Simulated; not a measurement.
# Te2Mo (Pm): further runs

Aim: see how the results for Te2Mo move with the level of theory and the settings. Levels: BLYP, PBE. Tasks: relaxation of cell and atoms, single point.

All numbers are computed with an electronic-structure code; they aren't measurements. Logs are shortened: lines on timing, memory, paths and dates and some standing lists are left out, and cuts for length are marked.

**1. The structure**

The structure is monoclinic, space group Pm (No. 6). Conventional cell: a = 6.346 Å, b = 3.494 Å, c = 14.866 Å, α = 90.00°, β = 92.12°, γ = 90.00°. Te (site symmetry m) has 3 Mo at 2.82 to 2.84 Å as nearest neighbours. Te (site symmetry m) is surrounded by 3 Mo at 2.82 to 2.84 Å. Around Te (site symmetry m) lie 3 Mo at 2.70 to 2.71 Å. Te (site symmetry m) has 3 Mo at 2.70 to 2.71 Å as nearest neighbours. Te (site symmetry m) is surrounded by 3 Mo at 2.70 to 2.71 Å. Te (site symmetry m) has 3 Mo at 2.70 to 2.71 Å as nearest neighbours. Te (site symmetry m) has 3 Mo at 2.82 to 2.84 Å as nearest neighbours. Te (site symmetry m) is surrounded by 3 Mo at 2.82 to 2.84 Å.

The cell is a database's computed one.

**2. Relaxation of cell and atoms, BLYP**

File input.yaml:

```yaml
crystal:
  lattice:
    - [6.3464495577, 0.0, 0.0]
    - [0.0, 3.49421554, 0.0]
    - [-0.5490254083, 0.0, 14.8561586148]
  atoms:
    - { symbol: Te, position: [0.06308657, 0.5, 0.40139181] }
    - { symbol: Te, position: [0.93626097, 0.0, 0.59892358] }
    - { symbol: Te, position: [0.56720469, 0.0, 0.36206281] }
    - { symbol: Te, position: [0.43253951, 0.5, 0.63827401] }
    - { symbol: Te, position: [0.09104745, 0.0, 0.13792275] }
    - { symbol: Te, position: [0.90945389, 0.5, 0.86175202] }
    - { symbol: Te, position: [0.58109276, 0.5, 0.09854983] }
    - { symbol: Te, position: [0.41934698, 0.0, 0.90115399] }
    - { symbol: Mo, position: [0.31968622, 0.0, 0.50682682] }
    - { symbol: Mo, position: [0.6797845, 0.5, 0.49352002] }
    - { symbol: Mo, position: [0.1814915, 0.5, 0.00653163] }
    - { symbol: Mo, position: [0.81900395, 0.0, 0.99308972] }
hamiltonian:
  xc: blyp
  pseudopotentials: { kind: paw }
kpoints:
  mp_grid: { grid: [3, 6, 2] }
scf:
  occupations: { method: fermi_dirac, width: 0.05 }
output:
  forces: true
  stress: true
  eigenvalues: true
relax:
  f_tol: 0.01
  max_steps: 40
  cell: { stress_tol: 0.05 }
```

Potentials or basis: built-in PAW.

On the command line:

```
$ dft run input.yaml --threads 4 --pin off --max-ram 11264MiB --backend cpu --events-out ev --progress --plain --runs-dir out
```

The log of the run:

```text
Warning: RAYON_NUM_THREADS=4 ignored (pool sized by the plan → 4); use --threads N
Engine: dft, x86_64-unknown-linux-gnu
Pseudopotentials: kind: paw
Pseudopotential: Te, paw, valence charge 16, recommended cutoff 420 eV (normal), Te.paw
Pseudopotential: Mo, paw, valence charge 14, recommended cutoff 420 eV (normal), Mo.paw
Functional definition: BLYP
  parameter beta = 0.0042
  parameter a = 0.04918
  parameter b = 0.132
  parameter c = 0.2533
  parameter d = 0.349
  exchange = b88_x(beta = beta)
  correlation = lyp_c(a = a, b = b, c = c, d = d)
Crystal: 12 atoms, lattice volume = 329.448 Å³
Basis set: ecut = 420 eV, 6429 PW (Γ), exchange–correlation on 90×48×200 points (8 copies of the dense FFT grid, shifted against one another)
Bands: 111, of which v1, the nominal top of the filled ones, is band 92 counted from 1 (91 counted from 0)
Symmetry: 2 space group operations
Space group: Pm (ITA 6), of the structure as read, at distance tolerance 6.9e-5 Å
k-points: 16 of 36 (time reversal used)
Non-local potential: Te, projectors of the file, l = 0: 2, l = 1: 2, l = 2: 2, l = 3: 2
Non-local potential: Mo, projectors of the file, l = 0: 3, l = 1: 2, l = 2: 2, l = 3: 1
PAW form: soft (Blöchl's): semilocal exchange-correlation on the pseudo side does not see the compensation charge
PAW frozen core: Te, regenerated for the run's functional, and the local potential with it (the file was generated under x = pbe(κ = 0.804, μ = 0.2195149727645171), c = pbe(β = 0.06672455060314922))
PAW frozen core: Mo, regenerated for the run's functional, and the local potential with it (the file was generated under x = pbe(κ = 0.804, μ = 0.2195149727645171), c = pbe(β = 0.06672455060314922))
PAW one-centre angular grid: Te, 590 points (default); XC on 64 Gauss nodes
PAW one-centre angular grid: Mo, 590 points (default); XC on 64 Gauss nodes
Initial density: superposition of atomic densities (neutral atoms: chi_scale 0, normalization atom), corrected by the library's trained network
Initial wavefunctions: pseudopotential atomic-orbital guess
Functional: x = b88, c = lyp
SCF iter   1: F=—  HF=-75855.968037 eV  |F-HF|=—  |Δ(HF+E_count)|=         —  Δρ=8.38e-3  dr2=4.46e-1  ethr=1.77e-3  ⟨swp⟩=6.2  Hψ=6526  notcnv=0  defer=21
preconditioner: auto → LDOS  [metal: Δε(μ)=0.035 eV  Ē_g=7.093 eV  σ=0.050 eV  W_gap=0.17  n_scr=92 (ndim 8)  ℏωp=17.4 eV  f_vac=0.086  D(μ)=2.92/eV (n_scr^D=10)  β→1.0]
SCF iter   2: F=—  HF=-75856.042684 eV  |F-HF|=—  |Δ(HF+E_count)|=   7.46e-2  Δρ=8.33e-3  dr2=1.18e0  ethr=2.42e-4  ⟨swp⟩=3.0  Hψ=2910  notcnv=0  defer=138  recentre
SCF iter   3: F=—  HF=-75855.927064 eV  |F-HF|=—  |Δ(HF+E_count)|=   1.16e-1  Δρ=4.15e-3  dr2=1.81e-1  ethr=2.42e-4  ⟨swp⟩=3.0  Hψ=2423  notcnv=0  defer=138
SCF iter   4: F=—  HF=-75855.909648 eV  |F-HF|=—  |Δ(HF+E_count)|=   1.74e-2  Δρ=4.46e-4  dr2=5.29e-4  ethr=9.86e-5  ⟨swp⟩=2.0  Hψ=2169  notcnv=0  defer=140
SCF iter   5: F=—  HF=-75855.909820 eV  |F-HF|=—  |Δ(HF+E_count)|=   1.71e-4  Δρ=1.46e-4  dr2=4.86e-5  ethr=2.88e-7  ⟨swp⟩=2.1  Hψ=3009  notcnv=0  defer=140
SCF iter   6: F=—  HF=-75855.909756 eV  |F-HF|=—  |Δ(HF+E_count)|=   6.39e-5  Δρ=4.55e-5  dr2=5.45e-6  ethr=2.64e-8  ⟨swp⟩=2.0  Hψ=3130  notcnv=0  defer=140
SCF iter   7: F=—  HF=-75855.909761 eV  |F-HF|=—  |Δ(HF+E_count)|=   4.84e-6  Δρ=1.66e-5  dr2=2.01e-6  ethr=2.96e-9  ⟨swp⟩=2.0  Hψ=2216  notcnv=0  defer=140
SCF iter   8: F=—  HF=-75855.909761 eV  |F-HF|=—  |Δ(HF+E_count)|=   1.58e-7  Δρ=6.37e-6  dr2=2.73e-7  ethr=1.09e-9  ⟨swp⟩=2.0  Hψ=2086  notcnv=0  defer=140
SCF iter   9: F=-75855.909761 eV  HF=-75855.909761 eV  |F-HF|=6.40e-9  |Δ(HF+E_count)|=   3.37e-8  Δρ=2.30e-6  dr2=2.49e-8  ethr=5.43e-11  ⟨swp⟩=11.1  Hψ=7339  notcnv=0
[... 289 lines left out ...]
Entropy (-TS):   -0.022736 eV (-1.895 meV/atom)
Fermi energy:    6.257255 eV
--- Per-component energies (eV) ---
  E_band       = -3415.587015
  E_kinetic    = 3209.373654
  E_local      = -38112.287169  (includes V_loc(G=0)·N_el)
  E_nonlocal   = -1922.631113
  E_hartree    = 19356.033083
  E_xc         = -1696.783663
  E_vxc        = -1704.658518  (∫ρ·V_xc dr)
  E_paw        = -50323.908345  (= ΣΔE_a)
  E_vpaw       = -3597.448398  (= ΣTr[D̂ρ^β])
  E_aug_tail   = -0.001520  (compensation charges beyond the density's cutoff)
  E_ewald      = -6366.471299
  E_core_change = 0.133026  (= ΣΔE_core)
  E_smearing   = -0.022736  (= −TS)
  E_closure    = 0.000000  (closes the sum)
  Σ components = -75856.566081   (vs F -75856.566081, Δ=0.00e0)
--- Forces (eV/Å), atoms counted from 1 ---
  atom   1  Te     0.00064206    -0.00000000     0.00018894
  atom   2  Te    -0.00063212     0.00000000    -0.00028151
  atom   3  Te     0.00106062    -0.00000000     0.00106092
  atom   4  Te    -0.00104618     0.00000000    -0.00102131
  atom   5  Te     0.00165804    -0.00000000    -0.00043489
  atom   6  Te    -0.00165373     0.00000000     0.00054112
  atom   7  Te     0.00067874    -0.00000000    -0.00001115
  atom   8  Te    -0.00064802     0.00000000     0.00018750
  atom   9  Mo    -0.00297894    -0.00000000     0.00012678
  atom  10  Mo     0.00295601     0.00000000    -0.00003878
  atom  11  Mo     0.00286103     0.00000000    -0.00001349
  atom  12  Mo    -0.00289737    -0.00000000    -0.00030407
  max |Σ_I F_I| component: 1.62e-7 eV/Å
--- Stress (GPa, compression-positive) ---
       -0.001018      -0.000000       0.000628
       -0.000000       0.004402      -0.000000
        0.000628      -0.000000       0.039793
  P = ⅓ Tr σ = 0.0144 GPa (0.144 kbar)
--- Band table (eV; the first three rows and the last of 16) ---
  k-point 0: bands = ["-54.8204", "-54.8203", "-54.7778", "-54.7777", "-30.4348", "-30.4347", "-30.4291", "-30.4291", "-30.4215", "-30.4214", "-30.4209", "-30.4208", "-30.3951", "-30.3950", "-30.3891", "-30.3890", "-30.3739", "-30.3738", "-30.3627", "-30.3626", "-30.3537", "-30.3536", "-30.3518", "-30.3517", "-30.2589", "-30.2588", "-30.2568", "-30.2568", "-30.2476", "-30.2476", "-30.2458", "-30.2458", "-30.1986", "-30.1985", "-30.1903", "-30.1903", "-30.1499", "-30.1498", "-30.1441", "-30.1440", "-30.1361", "-30.1360", "-30.1329", "-30.1328", "-28.9991", "-28.9990", "-28.9744", "-28.9743", "-28.9046", "-28.9045", "-28.8470", "-28.8469", "-28.7382", "-28.7381", "-28.6343", "-28.6342", "-6.0716", "-6.0711", "-5.2731", "-5.2722", "-4.5720", "-4.5719", "-4.3654", "-4.3651", "1.2577", "1.2587", "1.7464", "1.7610", "2.1639", "2.1658", "2.7152", "2.7221", "3.8726", "3.8804", "3.9156", "3.9158", "4.0529", "4.0529", "4.6440", "4.6730", "4.7816", "4.7839", "5.1100", "5.1343", "5.4852", "5.5189", "5.6240", "5.6243", "6.0342", "6.0462", "6.3171", "6.3175", "6.9331", "6.9381", "7.1238", "7.1240", "7.8465", "7.8642", "8.2120", "8.2122", "8.3355", "8.3469", "9.2716", "9.2778", "9.2933", "9.2934", "9.3124", "9.3145", "9.9857", "10.6674", "10.8905"]
  k-point 1: bands = ["-54.8204", "-54.8203", "-54.7778", "-54.7777", "-30.4348", "-30.4347", "-30.4291", "-30.4291", "-30.4215", "-30.4214", "-30.4209", "-30.4208", "-30.3951", "-30.3950", "-30.3891", "-30.3890", "-30.3739", "-30.3738", "-30.3627", "-30.3626", "-30.3537", "-30.3536", "-30.3518", "-30.3517", "-30.2589", "-30.2588", "-30.2568", "-30.2568", "-30.2476", "-30.2476", "-30.2458", "-30.2458", "-30.1986", "-30.1985", "-30.1903", "-30.1903", "-30.1499", "-30.1498", "-30.1441", "-30.1440", "-30.1361", "-30.1360", "-30.1329", "-30.1328", "-28.9991", "-28.9990", "-28.9745", "-28.9743", "-28.9046", "-28.9045", "-28.8470", "-28.8469", "-28.7382", "-28.7381", "-28.6343", "-28.6342", "-6.0714", "-6.0713", "-5.2727", "-5.2726", "-4.5720", "-4.5719", "-4.3653", "-4.3652", "1.2582", "1.2582", "1.7536", "1.7537", "2.1648", "2.1649", "2.7187", "2.7188", "3.8764", "3.8765", "3.9157", "3.9157", "4.0529", "4.0529", "4.6584", "4.6585", "4.7829", "4.7830", "5.1211", "5.1213", "5.5027", "5.5028", "5.6240", "5.6243", "6.0402", "6.0403", "6.3173", "6.3173", "6.9356", "6.9357", "7.1238", "7.1240", "7.8551", "7.8556", "8.2121", "8.2122", "8.3400", "8.3403", "9.2752", "9.2754", "9.2933", "9.2934", "9.3133", "9.3135", "10.2218", "10.2229", "11.1319"]
  k-point 2: bands = ["-54.8168", "-54.8166", "-54.7798", "-54.7797", "-30.4316", "-30.4315", "-30.4254", "-30.4253", "-30.4226", "-30.4225", "-30.4219", "-30.4218", "-30.3965", "-30.3964", "-30.3909", "-30.3908", "-30.3729", "-30.3728", "-30.3632", "-30.3631", "-30.3540", "-30.3539", "-30.3522", "-30.3521", "-30.2552", "-30.2551", "-30.2534", "-30.2533", "-30.2494", "-30.2493", "-30.2476", "-30.2475", "-30.1992", "-30.1991", "-30.1922", "-30.1921", "-30.1497", "-30.1497", "-30.1445", "-30.1444", "-30.1355", "-30.1354", "-30.1326", "-30.1325", "-29.0012", "-29.0011", "-28.9954", "-28.9953", "-28.8941", "-28.8940", "-28.8580", "-28.8580", "-28.7298", "-28.7297", "-28.6379", "-28.6378", "-5.8107", "-5.8102", "-5.1141", "-5.1133", "-4.4666", "-4.4665", "-4.2206", "-4.2203", "1.5275", "1.5284", "2.0305", "2.0442", "2.2500", "2.2504", "2.7962", "2.8052", "3.5685", "3.5695", "3.5723", "3.5762", "3.9866", "3.9878", "4.0034", "4.0058", "4.7022", "4.7033", "4.9552", "4.9730", "5.1760", "5.1845", "5.4116", "5.4123", "5.8108", "5.8292", "5.9518", "5.9935", "6.2760", "6.2819", "7.3652", "7.3753", "8.0487", "8.0506", "8.0778", "8.0810", "8.1749", "8.1916", "8.1955", "8.1984", "8.8184", "8.8664", "9.2721", "9.2888", "10.4511", "11.0337", "11.3927"]
  k-point 15: bands = ["-54.7958", "-54.7958", "-54.7957", "-54.7957", "-30.4289", "-30.4289", "-30.4288", "-30.4288", "-30.4144", "-30.4144", "-30.4144", "-30.4143", "-30.3990", "-30.3990", "-30.3989", "-30.3989", "-30.3677", "-30.3677", "-30.3676", "-30.3676", "-30.3538", "-30.3538", "-30.3537", "-30.3537", "-30.2533", "-30.2533", "-30.2533", "-30.2533", "-30.2429", "-30.2429", "-30.2429", "-30.2429", "-30.1993", "-30.1993", "-30.1992", "-30.1992", "-30.1471", "-30.1471", "-30.1470", "-30.1470", "-30.1327", "-30.1327", "-30.1326", "-30.1326", "-29.0475", "-29.0475", "-29.0473", "-29.0473", "-28.8596", "-28.8596", "-28.8596", "-28.8596", "-28.6799", "-28.6799", "-28.6798", "-28.6798", "-4.4825", "-4.4825", "-4.4823", "-4.4823", "-4.1151", "-4.1151", "-4.1150", "-4.1150", "1.2737", "1.2737", "1.2740", "1.2740", "2.1615", "2.1615", "2.1617", "2.1617", "3.1834", "3.1834", "3.1865", "3.1865", "3.9120", "3.9121", "3.9135", "3.9135", "4.3472", "4.3472", "4.3491", "4.3491", "4.6955", "4.6955", "4.6960", "4.6961", "5.3776", "5.3777", "5.3788", "5.3788", "7.2170", "7.2170", "7.2180", "7.2180", "8.0176", "8.0176", "8.0188", "8.0188", "8.3332", "8.3332", "8.3506", "8.3506", "9.4224", "9.4224", "9.4376", "9.4376", "10.9564", "10.9566", "10.9967"]
--- Relaxed structure (18 steps of the walk, 17 accepted, 3 SCFs on fresh bases) ---
  F+E_penalty+E_count = -75856.56608113 eV   max|allowed force component| = 2.979e-3 eV/Å   (the final SCF, on the basis selected at the relaxed cell)
  cell:  # Å, volume = 485.6097 Å³
    - [6.49844834361906, -1.4258440146460396e-17, 0.06421430573048376]
    - [-7.850383538536719e-18, 3.592479469282, -3.1054826755582246e-16]
    - [-0.41185789316315924, -1.3191070234703064e-15, 20.79688851416268]
  atoms:
    - { symbol: Te, position: [0.07078513888759515, 0.49999999999999994, 0.42796230413993414] }
    - { symbol: Te, position: [0.9288166414559377, 2.5498613422283512e-17, 0.5719138960394982] }
    - { symbol: Te, position: [0.5787355325234737, -3.6179563265786066e-17, 0.400386406403241] }
    - { symbol: Te, position: [0.42086633834146747, 0.49999999999999994, 0.5994885359909622] }
    - { symbol: Te, position: [0.0854298577940287, 3.616794005802842e-17, 0.09961146560615881] }
    - { symbol: Te, position: [0.9149679691403617, 0.49999999999999994, 0.9005131585407503] }
    - { symbol: Te, position: [0.5757491112193238, 0.49999999999999994, 0.0720366707086707] }
    - { symbol: Te, position: [0.42464771368366033, -2.5425663421190392e-17, 0.9280864008773807] }
    - { symbol: Mo, position: [0.3192694042495719, 2.157716194965229e-18, 0.5045412356218494] }
    - { symbol: Mo, position: [0.6803330750699248, 0.49999999999999994, 0.49533383483346655] }
    - { symbol: Mo, position: [0.18102742770466812, 0.49999999999999994, 0.0046675053755308666] }
    - { symbol: Mo, position: [0.8193707799299875, -2.235384959235618e-18, 0.9954575758625563] }
```

Wall time 8.1 min (4 threads of AMD EPYC 7R43 (Zen 3), shared host); peak memory 1.8 GiB.

Results:

```yaml
Free_energy: -75856.5661 eV
Relaxed_volume: 40.47 Å³/atom
Relaxed_cell: a = 6.499 Å, b = 3.592 Å, c = 20.801 Å, α = 90.00°, β = 90.57°, γ = 90.00°
Space_group_after_relaxing_to_0.05_Å: P2_1/m (No. 11)
Energy_gained_by_relaxing: 54.7 meV/atom
Ionic_steps: 20
Pressure_after_relaxing: 0.0 GPa
Band_gap_on_the_k_mesh: none (metal or under the smearing width)
```

Forces in eV/Å, atoms in the order of the input:
```
Te   0.001  0.000  0.000
Te  -0.001  0.000  0.000
Te   0.001  0.000  0.001
Te  -0.001  0.000 -0.001
Te   0.002  0.000  0.000
Te  -0.002  0.000  0.001
Te   0.001  0.000  0.000
Te  -0.001  0.000  0.000
Mo  -0.003  0.000  0.000
Mo   0.003  0.000  0.000
Mo   0.003  0.000  0.000
Mo  -0.003  0.000  0.000
```

Step by step:
| step | energy change (eV) | largest force (eV/Å) | volume (Å³) |
| --- | --- | --- | --- |
| 1 | 0.0000 | 0.6758 | 329.45 |
| 2 | -0.0872 | 1.0444 | 373.11 |
| 3 | -0.4794 | 0.1663 | 375.52 |
| 4 | -0.5495 | 0.0393 | 386.15 |
| 5 | -0.5585 | 0.0311 | 394.85 |
| 6 | -0.5587 | 0.0037 | 395.04 |
| 7 | -0.5857 | 0.0042 | 395.04 |
| 8 | -0.6007 | 0.0116 | 405.27 |
| 9 | -0.6164 | 0.0746 | 422.09 |
| 10 | -0.6238 | 0.0154 | 433.51 |
| 11 | -0.6248 | 0.0095 | 437.29 |
| 12 | -0.6244 | 0.0080 | 443.53 |
| 13 | -0.6248 | 0.0037 | 441.69 |
| 14 | -0.6371 | 0.0037 | 441.69 |
| 15 | -0.6410 | 0.0159 | 449.69 |
| 16 | -0.6458 | 0.0622 | 466.72 |
| 17 | -0.6447 | 0.1455 | 484.34 |
| 18 | -0.6435 | 0.0680 | 495.62 |
| 19 | -0.6485 | 0.0030 | 485.61 |
| 20 | -0.6563 | 0.0030 | 485.61 |

Final structure:
```cif
data_structure
_symmetry_space_group_name_H-M 'P 1'
_symmetry_Int_Tables_number 1
_cell_length_a 6.4988
_cell_length_b 3.5925
_cell_length_c 20.8010
_cell_angle_alpha 90.000
_cell_angle_beta 90.568
_cell_angle_gamma 90.000
_cell_volume 485.61
loop_
_atom_site_label
_atom_site_type_symbol
_atom_site_fract_x
_atom_site_fract_y
_atom_site_fract_z
_atom_site_occupancy
Te1 Te 0.07079 0.50000 0.42796 1
Te2 Te 0.92882 0.00000 0.57191 1
Te3 Te 0.57874 0.00000 0.40039 1
Te4 Te 0.42087 0.50000 0.59949 1
Te5 Te 0.08543 0.00000 0.09961 1
Te6 Te 0.91497 0.50000 0.90051 1
Te7 Te 0.57575 0.50000 0.07204 1
Te8 Te 0.42465 0.00000 0.92809 1
Mo1 Mo 0.31927 0.00000 0.50454 1
Mo2 Mo 0.68033 0.50000 0.49533 1
Mo3 Mo 0.18103 0.50000 0.00467 1
Mo4 Mo 0.81937 0.00000 0.99546 1
```

Caveat: the volume moved by over 15 %; the plane-wave basis is chosen anew once the cell has moved, so the energies of steps on either side of that aren't comparable; this functional lacks dispersion, which binds the layers, so the pressure and a relaxed spacing across them are unreliable, and here the layers came unbound; the PAW data sets come from PBE, with cores solved anew for the run's functional, which leaves a small shift of forces and pressure. Spin-orbit coupling is left out, which matters for the levels of Te.

**3. Single point, PBE**

input.yaml: that of step 2 with these lines changed.

```diff
@@ -19,8 +19,8 @@
 hamiltonian:
-  xc: blyp
+  xc: pbe
   pseudopotentials: { kind: paw }
 kpoints:
-  mp_grid: { grid: [3, 6, 2] }
+  mp_grid: { grid: [4, 8, 2] }
 scf:
-  occupations: { method: fermi_dirac, width: 0.05 }
+  occupations: { method: gaussian, width: 0.011 }
 output:
@@ -29,5 +29,5 @@
   eigenvalues: true
-relax:
-  f_tol: 0.01
-  max_steps: 40
-  cell: { stress_tol: 0.05 }
+  write_density: true
+  write_potential: true
+  elf: true
+  volumetric_format: npy
```

Potentials or basis: built-in PAW.

On the command line:

```
$ dft run input.yaml --threads 4 --pin off --max-ram 11264MiB --backend cpu --events-out ev --progress --plain --runs-dir out
```

Run time: 41 s. Hardware: 4 threads of AMD EPYC 7R43 (Zen 3), shared host; peak memory 1.5 GiB.

Results (log left out):

- Free energy: -75666.7682 eV
- Pressure: 0.7 GPa
- Largest force: 0.206 eV/Å
- Band gap on the k mesh: none (metal or under the smearing width)

Forces on the atoms (eV/Å):
```
Te  -0.041  0.000  0.002
Te   0.050  0.000 -0.002
Te   0.014  0.000 -0.192
Te  -0.025  0.000  0.193
Te   0.012  0.000  0.196
Te  -0.012  0.000 -0.206
Te  -0.051  0.000  0.004
Te   0.053  0.000 -0.009
Mo  -0.075  0.000 -0.095
Mo   0.077  0.000  0.091
Mo   0.071  0.000 -0.080
Mo  -0.073  0.000  0.096
```

Stress tensor (GPa, compression positive):
```
0.91 0.00 0.00
0.00 0.06 0.00
0.00 0.00 1.12
```

Levels at points of the mesh, in eV from the Fermi level:
| k point | band 89 | band 90 | band 91 | band 92 | band 93 | band 94 | band 95 | band 96 |
| --- | --- | --- | --- | --- | --- | --- | --- | --- |
| (0.00, 0.00, 0.00) | -0.35 | -0.16 | 0.02 | 0.12 | 0.59 | 0.76 | 1.02 | 1.05 |
| (0.00, 0.00, -0.50) | -0.22 | -0.21 | 0.06 | 0.07 | 0.63 | 0.66 | 1.03 | 1.04 |
| (0.00, -0.50, 0.00) | -1.44 | -1.44 | -1.43 | -1.43 | 1.09 | 1.10 | 1.15 | 1.15 |
| (0.00, -0.50, -0.50) | -1.46 | -1.46 | -1.43 | -1.43 | 1.10 | 1.10 | 1.14 | 1.14 |
| (-0.50, 0.00, 0.00) | -0.74 | -0.73 | -0.72 | -0.71 | 0.11 | 0.13 | 0.96 | 0.98 |
| (-0.50, 0.00, -0.50) | -0.74 | -0.72 | -0.67 | -0.62 | 0.12 | 0.15 | 0.96 | 0.98 |
| (-0.50, -0.50, 0.00) | -0.93 | -0.93 | -0.90 | -0.90 | 1.03 | 1.03 | 1.05 | 1.05 |
| (-0.50, -0.50, -0.50) | -0.93 | -0.93 | -0.90 | -0.90 | 1.03 | 1.03 | 1.05 | 1.05 |

Caveat: this functional lacks dispersion, which binds the layers, so the pressure and a relaxed spacing across them are unreliable. Spin-orbit coupling is left out, which matters for the levels of Te.
